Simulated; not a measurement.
# InSe: levels of theory, part 2 of 2

The task, for InSe: compare levels of theory; the runs are relaxing cell and atoms and single point.

unnamed code; DFT PBE+D3(BJ), scalar-relativistic, plane waves, PAW, and further levels as typed in the inputs. Earlier steps stand in the parts before.

## (5) Single point: HSE06, mesh 6×6×2

It takes the final geometry of step 2.

input.yaml reads:

```yaml
crystal:
  lattice:
    - [4.04, 0.0, 0.0]
    - [-2.02, 3.4987426313, 0.0]
    - [0.0, 0.0, 24.9012034681]
  atoms:
    - { symbol: In, position: [0.0, 0.0, 0.0004077506] }
    - { symbol: In, position: [0.6666666667, 0.3333333333, 0.2215539608] }
    - { symbol: Se, position: [0.3333333333, 0.6666666667, 0.0519069169] }
    - { symbol: Se, position: [0.0, 0.0, 0.1701313716] }
    - { symbol: In, position: [0.6666666667, 0.3333333333, 0.333741084] }
    - { symbol: In, position: [0.3333333333, 0.6666666667, 0.5548872942] }
    - { symbol: Se, position: [0.0, 0.0, 0.3852402503] }
    - { symbol: Se, position: [0.6666666667, 0.3333333333, 0.5034647049] }
    - { symbol: In, position: [0.3333333333, 0.6666666667, 0.6670744173] }
    - { symbol: In, position: [0.0, 0.0, 0.8882206275] }
    - { symbol: Se, position: [0.6666666667, 0.3333333333, 0.7185735836] }
    - { symbol: Se, position: [0.3333333333, 0.6666666667, 0.8367980383] }
scf:
  occupations: { method: gaussian, width: 0.01 }
  n_extra_bands: 6
output:
  eigenvalues: true
  eigenstates:
    kpoints: [[0.0, 0.0, 0.0], [0.0, 0.0, 0.5]]
    top_band: c4
    e_range: [-3, 4]
  write_density: true
  write_potential: true
  elf: true
  volumetric_format: npy
kpoints:
  mp_grid: { grid: [6, 6, 2] }
hamiltonian:
  xc: hse06
```

Launch:

```
> dft run input.yaml --threads 8 --pin off --max-ram 24576MiB --backend cpu --events-out ev --progress --plain --runs-dir out
```

What it wrote:

```text
Warning: RAYON_NUM_THREADS=8 ignored (pool sized by the plan → 8); use --threads N
scf.n_extra_bands = 6 over 87 filled bands (N_el = 174.0): the run solves 93 bands
Engine: dft, x86_64-unknown-linux-gnu
Pseudopotentials: kind: paw
Pseudopotential: In, paw, valence charge 13, recommended cutoff 420 eV (normal), In.paw
Pseudopotential: Se, paw, valence charge 16, recommended cutoff 420 eV (normal), Se.paw
Functional definition: HSE06
  parameter a = 0.25
  parameter omega = 0.11/bohr
  exchange = pbe_x - a*pbe_x_sr(omega) + a*exact_x_sr(omega)
  correlation = pbe_c
Crystal: 12 atoms, lattice volume = 351.977 Å³
Basis set: ecut = 420 eV, 6875 PW (Γ)
Bands: 93, of which v1, the nominal top of the filled ones, is band 87 counted from 1 (86 counted from 0)
Symmetry: 18 space group operations
Space group: R3m (ITA 160), of the structure as read, at distance tolerance 7.1e-5 Å
k-points: 14 of 72 (time reversal used)
Non-local potential: In, projectors of the file, l = 0: 2, l = 1: 2, l = 2: 2, l = 3: 2
Non-local potential: Se, projectors of the file, l = 0: 2, l = 1: 2, l = 2: 3, l = 3: 1
PAW form: soft (Blöchl's): semilocal exchange-correlation on the pseudo side does not see the compensation charge
PAW frozen core: In, regenerated for the run's functional, and the local potential with it (the file was generated under x = pbe(κ = 0.804, μ = 0.2195149727645171), c = pbe(β = 0.06672455060314922))
PAW frozen core: Se, regenerated for the run's functional, and the local potential with it (the file was generated under x = pbe(κ = 0.804, μ = 0.2195149727645171), c = pbe(β = 0.06672455060314922))
PAW one-centre angular grid: In, 590 points (default); XC on 64 Gauss nodes
PAW one-centre angular grid: Se, 590 points (default); XC on 64 Gauss nodes
Initial density: superposition of atomic densities (neutral atoms: chi_scale 0, normalization atom), corrected by the library's trained network
Initial wavefunctions: pseudopotential atomic-orbital guess
Functional: x = pbe(κ = 0.804, μ = 0.2195149727645171), c = pbe(β = 0.06672455060314922), warm-up for x = pbe(κ = 0.804, μ = 0.2195149727645171) + 0.25 (exact − pbe) at short range (hse, ω = 0.20786987370883472 Å⁻¹), c = pbe(β = 0.06672455060314922); HSE06 as pw.x's `hse` composes it (authors' and Libxc's form: `xc: wpbeh`)
SCF iter   1: F=—  HF=-66407.649250 eV  |F-HF|=—  |Δ(HF+E_count)|=         —  Δρ=1.83e-3  dr2=2.93e-2  ethr=1.77e-3  ⟨swp⟩=5.9  Hψ=5145  notcnv=0
preconditioner: auto → none  [insulator: Δε(μ)=0.281 eV  Ē_g=12.220 eV  σ=0.010 eV  W_gap=1.00  n_scr=96 (ndim 8)  ℏωp=21.1 eV  f_vac=0.083  D(μ)=0.00/eV (n_scr^D=0)]
SCF iter   2: F=—  HF=-66407.655993 eV  |F-HF|=—  |Δ(HF+E_count)|=   6.74e-3  Δρ=1.50e-3  dr2=5.20e-2  ethr=1.68e-5  ⟨swp⟩=5.4  Hψ=4167  notcnv=0  defer=6
iter 3 solved again at ethr=7.66e-7 eV; its pass at ethr=1.68e-5 eV (dr2=1.33e-3 eV) is discarded
SCF iter   3: F=—  HF=-66407.647085 eV  |F-HF|=—  |Δ(HF+E_count)|=   8.91e-3  Δρ=3.89e-4  dr2=1.44e-3  ethr=7.66e-7  ⟨swp⟩=4.0  Hψ=7138  notcnv=0
SCF iter   4: F=—  HF=-66407.647137 eV  |F-HF|=—  |Δ(HF+E_count)|=   5.14e-5  Δρ=1.65e-4  dr2=7.82e-5  ethr=7.66e-7  ⟨swp⟩=4.2  Hψ=3000  notcnv=0
SCF iter   5: F=—  HF=-66407.647280 eV  |F-HF|=—  |Δ(HF+E_count)|=   1.43e-4  Δρ=3.98e-5  dr2=8.28e-6  ethr=4.49e-8  ⟨swp⟩=5.0  Hψ=3418  notcnv=0
SCF iter   6: F=-66407.647288 eV  HF=-66407.647288 eV  |F-HF|=2.31e-7  |Δ(HF+E_count)|=   7.86e-6  Δρ=1.44e-5  dr2=7.31e-7  ethr=4.76e-9  ⟨swp⟩=4.0  Hψ=3833  notcnv=0
SCF 1 stopped early in 6 iterations: F = -66407.647288 eV  dr2 = 7.31e-7
Initial density: handed on by an earlier stage of this run
Initial wavefunctions: those handed on with the density
Functional: x = pbe(κ = 0.804, μ = 0.2195149727645171) + 0.25 (exact − pbe) at short range (hse, ω = 0.20786987370883472 Å⁻¹), c = pbe(β = 0.06672455060314922); HSE06 as pw.x's `hse` composes it (authors' and Libxc's form: `xc: wpbeh`)
Exchange kernel: α = 0.2500, screened, ω = 0.2079 Å⁻¹, Wigner–Seitz truncation, v(0) = 1046.8006 eV·Å³, q-mesh 6×6×2, nearest image of the exchange supercell L = 24.24 Å, pair-density grid 24×24×120, without the augmentation charges, whose exchange is taken in its separable form by FFT convolution over the k-point mesh (sized by the pseudopotential files, 24×24×180 at the most), smooth part of the exact exchange by density-matrix convolution
Frozen-core exchange: fock
SCF iter   1: F=—  HF=-66440.727484 eV  |F-HF|=—  |Δ(HF+E_count)|=         —  Δρ=5.32e-3  dr2=1.16e-1  ethr=4.20e-9  ⟨swp⟩=12.4  Hψ=9122  notcnv=0
preconditioner: auto → none  [insulator: Δε(μ)=0.934 eV  Ē_g=14.074 eV  σ=0.010 eV  W_gap=1.00  n_scr=96 (ndim 8)  ℏωp=21.1 eV  f_vac=0.079  D(μ)=0.00/eV (n_scr^D=0)]
SCF iter   2: F=—  HF=-66440.694773 eV  |F-HF|=—  |Δ(HF+E_count)|=   3.27e-2  Δρ=2.83e-3  dr2=8.76e-2  ethr=4.20e-9  ⟨swp⟩=9.6  Hψ=7913  notcnv=0
SCF iter   3: F=—  HF=-66440.682083 eV  |F-HF|=—  |Δ(HF+E_count)|=   1.27e-2  Δρ=1.36e-3  dr2=2.37e-2  ethr=4.20e-9  ⟨swp⟩=8.7  Hψ=7717  notcnv=0
SCF iter   4: F=—  HF=-66440.729542 eV  |F-HF|=—  |Δ(HF+E_count)|=   4.75e-2  Δρ=1.45e-3  dr2=9.89e-3  ethr=4.20e-9  ⟨swp⟩=7.6  Hψ=7402  notcnv=0
SCF iter   5: F=—  HF=-66440.727654 eV  |F-HF|=—  |Δ(HF+E_count)|=   1.89e-3  Δρ=6.98e-4  dr2=2.04e-3  ethr=4.20e-9  ⟨swp⟩=6.0  Hψ=5664  notcnv=0
SCF iter   6: F=—  HF=-66440.727274 eV  |F-HF|=—  |Δ(HF+E_count)|=   3.80e-4  Δρ=1.52e-4  dr2=2.84e-4  ethr=4.20e-9  ⟨swp⟩=6.0  Hψ=5406  notcnv=0
SCF iter   7: F=—  HF=-66440.728930 eV  |F-HF|=—  |Δ(HF+E_count)|=   1.66e-3  Δρ=1.58e-4  dr2=3.51e-4  ethr=4.20e-9  ⟨swp⟩=6.1  Hψ=5566  notcnv=0
SCF iter   8: F=-66440.728850 eV  HF=-66440.728853 eV  |F-HF|=2.66e-6  |Δ(HF+E_count)|=   7.75e-5  Δρ=1.92e-5  dr2=1.07e-5  ethr=4.20e-9  ⟨swp⟩=5.9  Hψ=4419  notcnv=0
SCF 2 stopped early in 8 iterations: F = -66440.728850 eV  dr2 = 1.07e-5
hybrid outer 1: dexx = +5.833e-2 eV, tail = 3.46e-4 eV
Exchange kernel: α = 0.2500, screened, ω = 0.2079 Å⁻¹, Wigner–Seitz truncation, v(0) = 1046.8006 eV·Å³, q-mesh 6×6×2, nearest image of the exchange supercell L = 24.24 Å, pair-density grid 24×24×120, without the augmentation charges, whose exchange is taken in its separable form by FFT convolution over the k-point mesh (sized by the pseudopotential files, 24×24×180 at the most), smooth part of the exact exchange by density-matrix convolution
Frozen-core exchange: fock
SCF iter   1: F=—  HF=-66440.728901 eV  |F-HF|=—  |Δ(HF+E_count)|=         —  Δρ=5.51e-5  dr2=1.92e-5  ethr=9.96e-7  ⟨swp⟩=5.0  Hψ=2727  notcnv=0
preconditioner: auto → none  [insulator: Δε(μ)=0.997 eV  Ē_g=14.070 eV  σ=0.010 eV  W_gap=1.00  n_scr=96 (ndim 8)  ℏωp=21.1 eV  f_vac=0.080  D(μ)=0.00/eV (n_scr^D=0)]
SCF iter   2: F=—  HF=-66440.728909 eV  |F-HF|=—  |Δ(HF+E_count)|=   7.23e-6  Δρ=3.40e-5  dr2=4.25e-6  ethr=8.04e-9  ⟨swp⟩=4.6  Hψ=4499  notcnv=0
SCF iter   3: F=—  HF=-66440.728911 eV  |F-HF|=—  |Δ(HF+E_count)|=   2.63e-6  Δρ=1.84e-5  dr2=1.28e-6  ethr=2.10e-9  ⟨swp⟩=4.3  Hψ=2938  notcnv=0
iter 4 solved again at ethr=3.31e-11 eV; its pass at ethr=6.45e-10 eV (dr2=5.76e-8 eV) is discarded
SCF iter   4: F=-66440.728911 eV  HF=-66440.728911 eV  |F-HF|=3.04e-8  |Δ(HF+E_count)|=   1.97e-7  Δρ=5.50e-6  dr2=9.14e-8  ethr=3.31e-11  ⟨swp⟩=4.6  Hψ=6738  notcnv=0
eigensolver tolerance schedule calibrated: the retry pair's looser diagonalisation under-reported the residual by θ = 0.15 (0.12/decade); ethr = c·dr2/N_el runs at the constant in force after the calibration composes with the one it found (an armed cap, an earlier calibration), c = 7.0e-2
SCF 3 converged in 4 iterations: F = -66440.728911 eV  dr2 = 9.14e-8
hybrid outer 2: dexx = +4.357e-6 eV, tail = 3.37e-7 eV, Δε = 2.39e-3 eV (about 1.39e-4 eV left of the loop's levels)
NSCF: frozen V_eff on 2 k-points
hybrid SCF converged: 2 outer / 12 inner (+6 warm-up), last move |dexx| = 4.36e-6 eV, tail = 3.37e-7 eV
Stability not checked: this state was not tested for a lower state beside it, because the functional holds exact exchange (a hybrid, or Hartree-Fock), whose exchange loop this test does not read (fock_operator; see scf.lower_state_search)
Free energy (F): -66440.728912 eV
Frozen-core exchange: fock
Harris-Foulkes:  -66440.728912 eV  (|F-HF|=3.04e-8)
Internal energy: -66440.728912 eV  (E = F + TS)
E sigma→0 (E₀):  -66440.728912 eV
Fermi energy:    7.392352 eV
--- Per-component energies (eV) ---
  E_band       = -3173.901897
  E_kinetic    = 2162.741372
  E_local      = -23642.727863  (includes V_loc(G=0)·N_el)
  E_nonlocal   = -1373.162501
  E_hartree    = 10907.169944
  E_xc         = -1525.356764
  E_vxc        = -944.826922  (∫ρ·V_xc dr)
  E_exx        = -603.306037  (= α·E_x^exact, valence–valence)
  E_paw        = -36213.738767  (= ΣΔE_a)
  E_vpaw       = 16.359957  (= ΣTr[D̂ρ^β])
  E_aug_tail   = -0.003483  (compensation charges beyond the density's cutoff)
  E_ewald      = -16148.986307
  E_core_change = -3.358507  (= ΣΔE_core)
  E_smearing   = -0.000000  (= −TS)
  E_closure    = -0.000000  (closes the sum)
  Σ components = -66440.728912   (vs F -66440.728912, Δ=1.46e-11)
--- Band table (eV; the first three rows and the last of 14) ---
  k-point 0: bands = ["-44.4061", "-44.4061", "-44.4061", "-44.4061", "-44.4061", "-44.4061", "-44.3999", "-44.3999", "-44.3999", "-44.3999", "-44.3999", "-44.3999", "-44.3785", "-44.3785", "-44.3785", "-44.3785", "-44.3785", "-44.3785", "-44.3739", "-44.3739", "-44.3739", "-44.3739", "-44.3739", "-44.3739", "-44.3672", "-44.3672", "-44.3672", "-44.3631", "-44.3631", "-44.3631", "-9.7626", "-9.7626", "-9.7623", "-9.5832", "-9.5832", "-9.5832", "-9.5832", "-9.5830", "-9.5830", "-9.4988", "-9.4988", "-9.4987", "-9.4987", "-9.4987", "-9.4987", "-9.4835", "-9.4835", "-9.4835", "-9.4835", "-9.4835", "-9.4835", "-9.2972", "-9.2972", "-9.2971", "-9.2971", "-9.2971", "-9.2971", "-9.2480", "-9.2480", "-9.2464", "-7.9323", "-7.8520", "-7.8520", "-7.5292", "-7.5292", "-7.4341", "-0.0496", "0.2602", "0.2602", "2.4233", "2.4233", "3.3128", "5.2228", "5.2905", "5.2905", "5.2905", "5.2905", "5.3518", "5.3518", "5.5030", "5.5030", "5.5709", "5.5709", "5.5709", "5.5709", "6.3749", "6.3749", "8.3592", "8.3592", "9.2934", "9.6328", "9.7317", "9.7317"]
  k-point 1: bands = ["-44.4061", "-44.4061", "-44.4061", "-44.4061", "-44.4061", "-44.4061", "-44.3999", "-44.3999", "-44.3999", "-44.3999", "-44.3999", "-44.3999", "-44.3785", "-44.3785", "-44.3785", "-44.3785", "-44.3785", "-44.3785", "-44.3739", "-44.3739", "-44.3739", "-44.3739", "-44.3739", "-44.3739", "-44.3672", "-44.3672", "-44.3672", "-44.3631", "-44.3631", "-44.3631", "-9.7627", "-9.7624", "-9.7624", "-9.5833", "-9.5833", "-9.5831", "-9.5831", "-9.5831", "-9.5831", "-9.4988", "-9.4988", "-9.4988", "-9.4988", "-9.4987", "-9.4987", "-9.4835", "-9.4835", "-9.4835", "-9.4835", "-9.4835", "-9.4835", "-9.2972", "-9.2972", "-9.2972", "-9.2972", "-9.2970", "-9.2970", "-9.2486", "-9.2469", "-9.2469", "-7.9093", "-7.9093", "-7.8122", "-7.5740", "-7.4622", "-7.4622", "0.0414", "0.0414", "0.4008", "2.1543", "2.9762", "2.9762", "5.2758", "5.2758", "5.3267", "5.3267", "5.3267", "5.3267", "5.5302", "5.5302", "5.5302", "5.5302", "5.5877", "5.5877", "5.6203", "5.6203", "6.8933", "7.8913", "8.9791", "8.9791", "9.7006", "9.7006", "9.7337"]
  k-point 2: bands = ["-44.4061", "-44.4061", "-44.4061", "-44.4061", "-44.4061", "-44.4061", "-44.3999", "-44.3999", "-44.3999", "-44.3999", "-44.3999", "-44.3999", "-44.3785", "-44.3785", "-44.3785", "-44.3785", "-44.3785", "-44.3785", "-44.3739", "-44.3739", "-44.3739", "-44.3739", "-44.3739", "-44.3739", "-44.3672", "-44.3672", "-44.3672", "-44.3631", "-44.3631", "-44.3631", "-9.7615", "-9.7615", "-9.7614", "-9.6524", "-9.6475", "-9.6470", "-9.5795", "-9.5792", "-9.5791", "-9.5720", "-9.5717", "-9.5668", "-9.4897", "-9.4897", "-9.4897", "-9.4812", "-9.4811", "-9.4810", "-9.4713", "-9.4713", "-9.4712", "-9.3318", "-9.3315", "-9.3296", "-9.2997", "-9.2996", "-9.2994", "-9.2000", "-9.1996", "-9.1996", "-7.6529", "-7.5790", "-7.5781", "-7.2821", "-7.2811", "-7.1947", "0.1648", "0.3679", "0.3840", "2.3787", "2.4395", "2.6906", "3.9041", "3.9906", "3.9945", "4.3674", "4.4162", "4.9140", "4.9680", "4.9832", "4.9981", "5.2352", "5.2702", "5.3326", "5.6754", "6.4088", "6.4689", "9.1804", "9.3465", "9.6691", "10.2357", "10.3542", "10.4054"]
  k-point 13: bands = ["-44.4061", "-44.4061", "-44.4061", "-44.4060", "-44.4060", "-44.4060", "-44.3999", "-44.3999", "-44.3999", "-44.3998", "-44.3998", "-44.3998", "-44.3785", "-44.3785", "-44.3785", "-44.3785", "-44.3785", "-44.3785", "-44.3739", "-44.3739", "-44.3739", "-44.3739", "-44.3739", "-44.3739", "-44.3671", "-44.3671", "-44.3671", "-44.3630", "-44.3630", "-44.3630", "-9.8451", "-9.8451", "-9.8451", "-9.7423", "-9.7423", "-9.7423", "-9.7069", "-9.7069", "-9.7069", "-9.5997", "-9.5997", "-9.5997", "-9.4826", "-9.4826", "-9.4826", "-9.4491", "-9.4491", "-9.4491", "-9.4408", "-9.4408", "-9.4408", "-9.3326", "-9.3326", "-9.3326", "-9.3318", "-9.3318", "-9.3318", "-9.1283", "-9.1283", "-9.1283", "-6.4134", "-6.4134", "-6.4134", "-6.3512", "-6.3512", "-6.3512", "0.1349", "0.1349", "0.1349", "0.9854", "0.9854", "0.9854", "2.5589", "2.5589", "2.5589", "2.8724", "2.8724", "2.8724", "3.9880", "3.9880", "3.9880", "4.4445", "4.4445", "4.4445", "5.0309", "5.0309", "5.0309", "9.1412", "9.1412", "9.1412", "10.0267", "10.0267", "10.0267"]
```

It took 88 s on 8 threads of AMD EPYC 9R45 (Zen 5), shared host; peak memory 11 GiB.

Density in a lattice plane of the grid's cell (edges 4.04 and 24.90 Å, at 0.000 of the third edge), which holds In and Se.

Values in e/Å³, 12 rows by 6 columns:
```
 2.19  0.60  0.09  0.04  0.09  0.60
 0.11  0.12  0.20  0.29  0.20  0.12
 0.01  0.02  0.08  0.15  0.09  0.02
 0.02  0.05  0.16  0.29  0.16  0.05
 0.02  0.03  0.09  0.14  0.09  0.03
 0.02  0.05  0.20  0.37  0.20  0.05
 1.16  0.48  0.08  0.03  0.08  0.48
 0.24  0.19  0.16  0.22  0.16  0.19
 0.04  0.05  0.09  0.13  0.09  0.05
41.05  2.22  0.20  0.07  0.20  2.22
 0.03  0.04  0.08  0.13  0.08  0.04
13.12  2.55  0.16  0.09  0.16  2.55
```
Columns run along the first of these edges and rows up along the second, over one cell in 6 and 12 even steps from the bottom left corner. Atoms in the plane (fractional): In at (0.00, 0.00), Se at (0.00, 0.17), Se at (0.00, 0.39), In at (0.00, 0.89).

ELF in the same plane.

Ten even steps from '0' (0.00) to '9' (0.82):
```
563036
022222
227872
003530
004740
016861
002220
003430
012221
017971
510201
597079
884148
013431
112321
894149
896069
201310
127872
022322
```
Columns run along the first of these edges and rows up along the second, over one cell in 6 and 20 even steps from the bottom left corner. Atoms in the plane (fractional): In at (0.00, 0.00), Se at (0.00, 0.17), Se at (0.00, 0.39), In at (0.00, 0.89).

Both are smooth fields of the valence electrons: close to the nuclei they are not physical.

The highest ELF values outside the cores: 0.88 beside Se, off the lines to its neighbours, 0.9 Å from Se; 0.81 on the Se–In line, 0.9 Å from Se; 0.64 between the atoms, 1.5 Å from In.

## (6) The runs side by side

This closing draws on all 2 parts.

| step | level | k mesh | volume (Å³/atom) | pressure (GPa) | energy (eV) | gap on the mesh (eV) | gap less the measured one (eV) | time |
| --- | --- | --- | --- | --- | --- | --- | --- | --- |
| 2 | PBE+D3(BJ) | 8×8×2 | 29.33 | 0.0 | -66411.248 | 0.29 | -0.96 | 22 s |
| 3 | LDA | 8×8×2 | 29.33 | n/a | -65048.119 | 0.09 | -1.16 | 4.2 s |
| 4 | PBE | 8×8×2 | 29.33 | n/a | -66407.656 | 0.29 | -0.96 | 3.4 s |
| 5 | HSE06 | 6×6×2 | 29.33 | n/a | -66440.729 | 1.00 | -0.25 | 88 s |

Totals of different systems or levels have different zeros; only balanced differences at one level mean anything.

```
            quantity                                                                        value
relaxed cell, step 2  a = 4.040 Å, b = 4.040 Å, c = 24.901 Å, α = 90.00°, β = 90.00°, γ = 120.00°
```

The measured gap used in the table is 1.25 eV (300 K; “The Interaction of Hydrogen with the van der Waals Crystal γ-InSe”, 2020, pmc:7321205); excitons, temperature and zero-point motion are not in these runs. A measured lattice constant a of InSe is 4.002 Å (“High Broad‐Band Photoresponsivity of Mechanically Formed InSe–Graphene van der Waals Heterostructures”, 2015, pmc:4768130); the calculated 4.040 Å misses it by +0.9 %. Measured lattice constant c of InSe: 24.961 Å (“High Broad‐Band Photoresponsivity of Mechanically Formed InSe–Graphene van der Waals Heterostructures”, 2015, pmc:4768130). This calculation gives 24.901 Å (-0.2 %). That is the cell relaxed with PBE+D3(BJ), without thermal expansion or zero-point motion.
